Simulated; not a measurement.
# DyN (Fm-3m): band structure with HSE03

Aim: the band structure of DyN with HSE03.

Everything below comes from runs of the program. Logs are shortened: lines on timing, memory, paths and dates and some standing lists are left out, and cuts for length are marked.

**1. The crystal as given**

Symmetry: Fm-3m, No. 225, cubic system. The conventional cell has a = 4.905 Å, b = 4.905 Å, c = 4.905 Å, α = 90.00°, β = 90.00°, γ = 90.00°. Around Dy (site symmetry m-3m) lie 6 N at 2.45 Å. N (site symmetry m-3m) is surrounded by 6 Dy at 2.45 Å.

**2. Band structure, HSE03, collinear spin, ferromagnetic start**

Contents of input.yaml:

```yaml
crystal:
  lattice:
    - [0.0, 2.4525, 2.4525]
    - [2.4525, 0.0, 2.4525]
    - [2.4525, 2.4525, 0.0]
  atoms:
    - { symbol: Dy, position: [0.0, 0.0, 0.0], spin: 5.0 }
    - { symbol: "N", position: [0.5, 0.5, 0.5] }
hamiltonian:
  xc: { exchange: pbe, correlation: pbe, exx: { coeff: 0.25, omega: 0.3 } }
  pseudopotentials: { kind: paw }
magnetization:
  spin_polarized: true
kpoints:
  mp_grid: { grid: [5, 5, 5] }
  band_path:
    path:
      - [[0.0, 0.0, 0.0], [0.5, 0.0, 0.5], [0.5, 0.25, 0.75], [0.375, 0.375, 0.75], [0.0, 0.0, 0.0], [0.5, 0.5, 0.5], [0.625, 0.25, 0.625], [0.5, 0.25, 0.75], [0.5, 0.5, 0.5], [0.375, 0.375, 0.75]]
      - [[0.625, 0.25, 0.625], [0.5, 0.0, 0.5]]
    npoints: 4
scf:
  occupations: { method: fermi_dirac, width: 0.05 }
  n_extra_bands: 6
output:
  forces: true
  stress: true
  eigenvalues: true
  fatbands: false
  write_density: true
  write_potential: true
  elf: true
  volumetric_format: npy
```

Potentials or basis: built-in PAW.

On the command line:

```console
$ dft run input.yaml --threads 2 --pin off --max-ram 5632MiB --backend cpu --events-out ev --progress --plain --runs-dir out
```

The program printed:

```text
Warning: output.stress: scf.convergence.dr2_threshold = 1e-7 eV (the SCF's general default) is looser than the 2e-10 eV advised for a printed stress (1e-10 eV for each atom of the cell: 2). What an SCF threshold leaves in a stress goes as its square root, and in the free energy as the threshold itself, and one threshold admits the most on a small cell: of the crystals measured, under no hybrid functional and no lock of the moments, on runs that ended without the residual-converged pass, on stresses that held no estimate of that error, the worst erred by over 100 MPa in a component at 1e-7 eV an atom and by under 5 at 1e-10. Set scf.convergence.dr2_threshold to 2e-10 eV or tighter. The threshold is an SCF's pass mark: one that does not reach it within its budget of iterations ends unconverged, or closes short of it on a stop that the run arms, and scf.convergence.dr2_threshold's page says what that costs each kind of run
Warning: output.stress: scf.exx.energy_threshold = 1e-6 eV is looser than the 2e-8 eV advised for a stress under a hybrid functional (1e-8 eV for each atom of the cell: 2). Every SCF of the exchange loop can meet its threshold on dr2 while the loop round them stops early: no threshold on dr2 bounds what that leaves in the stress. Set scf.exx.energy_threshold to 2e-8 eV or tighter. The threshold is the loop's pass mark: a loop that does not reach it within its budget of cycles ends unconverged, and scf.exx.energy_threshold's page has the law
Warning: RAYON_NUM_THREADS=2 ignored (pool sized by the plan → 2); use --threads N
scf.n_extra_bands = 6 over 13 filled bands (N_el = 25.0): the run solves 19 bands
Engine: dft, aarch64-unknown-linux-gnu
Pseudopotentials: kind: paw
Pseudopotential: Dy, paw, valence charge 20, recommended cutoff 420 eV (normal), Dy.paw
Pseudopotential: N, paw, valence charge 5, recommended cutoff 420 eV (normal), N.paw
Functional definition: unnamed
  parameter a_1 = 0.25
  parameter omega_1 = 0.3/angstrom
  exchange = pbe_x + (-a_1)*pbe_x_sr(omega_1) + a_1*exact_x_sr(omega_1)
  correlation = pbe_c
Crystal: 2 atoms, lattice volume = 29.502 Å³
Basis set: ecut = 420 eV, 561 PW (Γ), exchange–correlation on 48×48×48 points (8 copies of the dense FFT grid, shifted against one another)
Bands: 19, of which v1, the nominal top of the filled ones, is band 13 counted from 1 (12 counted from 0)
Symmetry: 48 space group operations
Space group: Fm-3m (ITA 225), of the structure as read, at distance tolerance 3.1e-5 Å
Magnetic group: BNS 225.116 (UNI 1618), of the structure as read, at distance tolerance 3.1e-5 Å
k-points: 10 of 125
Non-local potential: Dy, projectors of the file, l = 0: 3, l = 1: 2, l = 2: 2, l = 3: 3
Non-local potential: N, projectors of the file, l = 0: 2, l = 1: 2, l = 2: 1
PAW form: soft (Blöchl's): semilocal exchange-correlation on the pseudo side does not see the compensation charge
PAW frozen core: Dy, regenerated for the run's functional, and the local potential with it (the file was generated under x = pbe(κ = 0.804, μ = 0.2195149727645171), c = pbe(β = 0.06672455060314922))
PAW frozen core: N, regenerated for the run's functional, and the local potential with it (the file was generated under x = pbe(κ = 0.804, μ = 0.2195149727645171), c = pbe(β = 0.06672455060314922))
PAW one-centre angular grid: Dy, 590 points (default); XC on 64 Gauss nodes
PAW one-centre angular grid: N, 110 points (default); XC on 64 Gauss nodes
Initial density: superposition of atomic densities (chi_scale 0.1, normalization cell, long waves kept (reshape's long-wave potential 0.00 eV rms))
Starting moments: Σ|m| = 5 μB on 1 of 2 sites
Initial wavefunctions: pseudopotential atomic-orbital guess
[... 76 lines left out ...]
SCF iter   4: F=—  HF=-10991.884704 eV  |F-HF|=—  |Δ(HF+E_count)|=   2.04e-9  Δρ=5.89e-6 (↑1.48e-6 ↓5.89e-6)  dr2=1.62e-8  dr2_m=1.59e-9  M=5.096 μB ∫|m|=5.188 μB  β_m=0.60  ethr=1.29e-10  ⟨swp⟩=4.0  Hψ=1032  notcnv=0
SCF iter   5: F=-10991.884704 eV  HF=-10991.884704 eV  |F-HF|=2.91e-10  |Δ(HF+E_count)|=   2.35e-9  Δρ=1.10e-6 (↑1.03e-6 ↓1.10e-6)  dr2=1.54e-9  dr2_m=3.20e-11  M=5.096 μB ∫|m|=5.188 μB  ethr=6.46e-11  ⟨swp⟩=2.1  Hψ=652  notcnv=0
SCF 4 converged in 5 iterations: F = -10991.884704 eV  dr2 = 1.54e-9
  Residual-converged pass: ⟨swp⟩=3.4  Hψ=850  notcnv=0  max |occ|·‖R‖ = 2.4e-6 eV (tolerance 2.4e-6 eV)  dr2=1.41e-9  dr2_m=3.68e-11  dr2_onsite=1.31e-9  max |Δocc| = 9.1e-11
hybrid outer 3: dexx = +4.339e-7 eV, tail = 1.50e-8 eV, Δε = 1.79e-3 eV (about 2.45e-4 eV left of the loop's levels), ΔF = 2.96e-30 eV/Å (tail 2.95e-30)
NSCF: frozen V_eff on 42 k-points
this state was not tested for a lower state beside it, because the functional holds exact exchange (a hybrid, or Hartree-Fock), whose exchange loop this test does not read (fock_operator); the stability check (scf.self_checks: high) cannot read this state: a pseudopotential is PAW: the check reads norm-conserving sets alone
hybrid SCF converged: 3 outer / 21 inner (+25 warm-up), last move |dexx| = 4.34e-7 eV, tail = 1.50e-8 eV
Magnetization: 5.0960 μB (15.0480 up, 9.9520 down)
Absolute magnetization: 5.1859 μB (∫|ρ↑−ρ↓|, with the PAW one-centre terms)
Spin contamination: 0.0816 ħ² per cell (⟨S²⟩ above its minimum at these occupations)
Per-site moments (μB) at R_I (Å): [(5.095195039514506, 1.0116562500000001), (0.025493086280222226, 1.0116562500000001)]
Free energy (F): -10991.884704 eV
Frozen-core exchange: fock
Harris-Foulkes:  -10991.884704 eV  (|F-HF|=2.91e-10)
Internal energy: -10991.843713 eV  (E = F + TS)
E sigma→0 (E₀):  -10991.864208 eV
Entropy (-TS):   -0.040991 eV (-20.495 meV/atom)
Fermi energy:    16.029333 eV
--- Per-component energies (eV) ---
  E_band       = 31.876766
  E_kinetic    = 508.100570
  E_local      = -3075.107775  (includes V_loc(G=0)·N_el)
  E_nonlocal   = 778.026069
  E_hartree    = 1239.979909
  E_xc         = -203.795943
  E_vxc        = -238.404755  (∫ρ·V_xc dr)
  E_exx        = -76.930496  (= α·E_x^exact, valence–valence)
  E_paw        = -6982.764898  (= ΣΔE_a)
  E_vpaw       = -266.837638  (= ΣTr[D̂ρ^β])
  E_aug_tail   = 0.000089  (compensation charges beyond the density's cutoff)
  E_ewald      = -3180.124213
  E_core_change = 0.772974  (= ΣΔE_core)
  E_smearing   = -0.040991  (= −TS)
  E_closure    = 0.000000  (closes the sum)
  Σ components = -10991.884704   (vs F -10991.884704, Δ=0.00e0)
--- Forces (eV/Å), atoms counted from 1 ---
  atom   1  Dy     0.00000000     0.00000000     0.00000000
  atom   2  N      0.00000000    -0.00000000    -0.00000000
  max |Σ_I F_I| component: 1.42e-29 eV/Å
--- Stress (GPa, compression-positive) ---
       -8.257787       0.000000      -0.000000
       -0.000000      -8.257787      -0.000000
        0.000000      -0.000000      -8.257787
  P = ⅓ Tr σ = -8.2578 GPa (-82.578 kbar)
--- Band table (eV; the first three rows and the last of 20) ---
  k-point 0 ↑: bands = ["-35.2658", "-9.1414", "-9.1414", "-9.1414", "-0.3563", "7.0909", "7.0909", "7.0909", "7.0981", "7.0981", "7.0981", "8.0202", "14.3435", "14.3435", "14.3435", "18.0485", "18.0485", "18.0485", "18.8370"]
  k-point 1 ↑: bands = ["-35.2371", "-9.5768", "-9.1696", "-9.1696", "0.3229", "7.0580", "7.0580", "7.0920", "7.1130", "7.1451", "7.1451", "8.0466", "12.2458", "13.0794", "13.0794", "18.4523", "19.0755", "19.0755", "20.8764"]
  k-point 2 ↑: bands = ["-35.1902", "-10.1923", "-9.2146", "-9.2146", "1.3953", "7.0100", "7.0100", "7.0938", "7.2399", "7.2399", "7.2472", "8.0972", "9.8949", "11.7277", "11.7277", "20.1033", "21.2190", "21.2190", "22.5328"]
  k-point 9 ↓: bands = ["-32.7885", "-8.3645", "-8.0028", "-7.7686", "0.9747", "11.4411", "11.4546", "12.3856", "12.7020", "15.9212", "16.0039", "16.2192", "17.9596", "18.4309", "18.7742", "19.2483", "20.9884", "23.2420", "23.6682"]
```

bands.tsv:

```text
# k_distance	band_0_up	band_1_up	band_2_up	band_3_up	band_4_up	band_5_up	band_6_up	band_7_up	band_8_up	band_9_up	band_10_up	band_11_up	band_12_up	band_13_up	band_14_up	band_15_up	band_16_up	band_17_up	band_18_up	band_0_dn	band_1_dn	band_2_dn	band_3_dn	band_4_dn	band_5_dn	band_6_dn	band_7_dn	band_8_dn	band_9_dn	band_10_dn	band_11_dn	band_12_dn	band_13_dn	band_14_dn	band_15_dn	band_16_dn	band_17_dn	band_18_dn
[... 61 lines left out ...]
8.222835	-51.184357	-26.044590	-25.506923	-25.506923	-15.857449	-9.035390	-9.035390	-9.028736	-8.812460	-8.812460	-8.795210	-7.891806	-3.573001	-2.204093	-2.204093	-1.217435	6.016777	6.356846	7.506523	-48.809596	-24.494079	-23.845903	-23.845903	-15.778110	-4.567610	-3.265504	-2.585306	-2.585306	-1.110027	-0.044428	0.463525	0.463525	2.479490	2.830019	2.830019	6.888925	6.965633	8.236043
```

It took 3.5 min on 2 threads of Arm Neoverse V1, shared host; peak memory 0.73 GiB.

Results:

```yaml
Free_energy: -10991.8847 eV
Pressure: -8.3 GPa
Band_gap_on_the_k_mesh: none (metal or under the smearing width)
Net_moment: 5.10 μB per cell
Absolute_moment: 5.19 μB per cell
Site_moments: Dy +5.10; N +0.03 μB
```

Levels at the corners of the path, in eV from the Fermi level:
Spin up:
| point | band 11 | band 12 | band 13 | band 14 | band 15 | band 16 | band 17 | band 18 | band 19 |
| --- | --- | --- | --- | --- | --- | --- | --- | --- | --- |
| Γ | -8.93 | -8.01 | -1.69 | -1.69 | -1.69 | 2.02 | 2.02 | 2.02 | 2.81 |
| X | -8.80 | -7.89 | -3.57 | -2.20 | -2.20 | -1.22 | 6.02 | 6.36 | 7.51 |
| W | -8.74 | -7.89 | -4.31 | -3.58 | -3.58 | 3.05 | 3.05 | 6.55 | 7.52 |
| K | -8.77 | -7.89 | -4.31 | -3.66 | -3.34 | 1.31 | 5.60 | 6.50 | 7.02 |
| Γ | -8.93 | -8.01 | -1.69 | -1.69 | -1.69 | 2.02 | 2.02 | 2.02 | 2.81 |
| L | -8.72 | -7.92 | -6.53 | -4.49 | -4.49 | 4.90 | 5.70 | 5.70 | 6.09 |
| U | -8.77 | -7.89 | -4.31 | -3.66 | -3.34 | 1.31 | 5.60 | 6.50 | 7.02 |
| W | -8.74 | -7.89 | -4.31 | -3.58 | -3.58 | 3.05 | 3.05 | 6.55 | 7.52 |
| L | -8.72 | -7.92 | -6.53 | -4.49 | -4.49 | 4.90 | 5.70 | 5.70 | 6.09 |
| K | -8.77 | -7.89 | -4.31 | -3.66 | -3.34 | 1.31 | 5.60 | 6.50 | 7.02 |
| U | -8.77 | -7.89 | -4.31 | -3.66 | -3.34 | 1.31 | 5.60 | 6.50 | 7.02 |
| X | -8.80 | -7.89 | -3.57 | -2.20 | -2.20 | -1.22 | 6.02 | 6.36 | 7.51 |
Spin down:
```csv
point,band 7,band 8,band 9,band 10,band 11,band 12,band 13,band 14,band 15,band 16
Γ,-2.67,-2.67,-2.67,1.19,1.19,1.19,2.42,2.42,2.42,2.77
X,-3.27,-2.59,-2.59,-1.11,-0.04,0.46,0.46,2.48,2.83,2.83
W,-4.33,-3.38,-3.38,-0.09,-0.09,0.17,2.22,2.22,2.75,3.82
K,-4.25,-3.40,-3.36,-0.14,-0.05,0.23,1.39,2.44,2.75,3.01
Γ,-2.67,-2.67,-2.67,1.19,1.19,1.19,2.42,2.42,2.42,2.77
L,-4.63,-4.32,-4.32,-0.07,0.16,0.16,2.43,2.43,2.78,5.16
U,-4.25,-3.40,-3.36,-0.14,-0.05,0.23,1.39,2.44,2.75,3.01
W,-4.33,-3.38,-3.38,-0.09,-0.09,0.17,2.22,2.22,2.75,3.82
L,-4.63,-4.32,-4.32,-0.07,0.16,0.16,2.43,2.43,2.78,5.16
K,-4.25,-3.40,-3.36,-0.14,-0.05,0.23,1.39,2.44,2.75,3.01
U,-4.25,-3.40,-3.36,-0.14,-0.05,0.23,1.39,2.44,2.75,3.01
X,-3.27,-2.59,-2.59,-1.11,-0.04,0.46,0.46,2.48,2.83,2.83
```

Caveat: the k mesh is coarse (spacing up to 0.44 Å⁻¹), so the values aren't converged, least of all with exact exchange; the magnetic or orbital state may not be the lowest; spin-orbit coupling is left out, which moves the levels of the heavy elements; the PAW data sets come from PBE, with cores solved anew for the run's functional, which leaves a small shift of forces and pressure; the thresholds are loose for stress. The state reached can hang on the start; a lower one may exist.
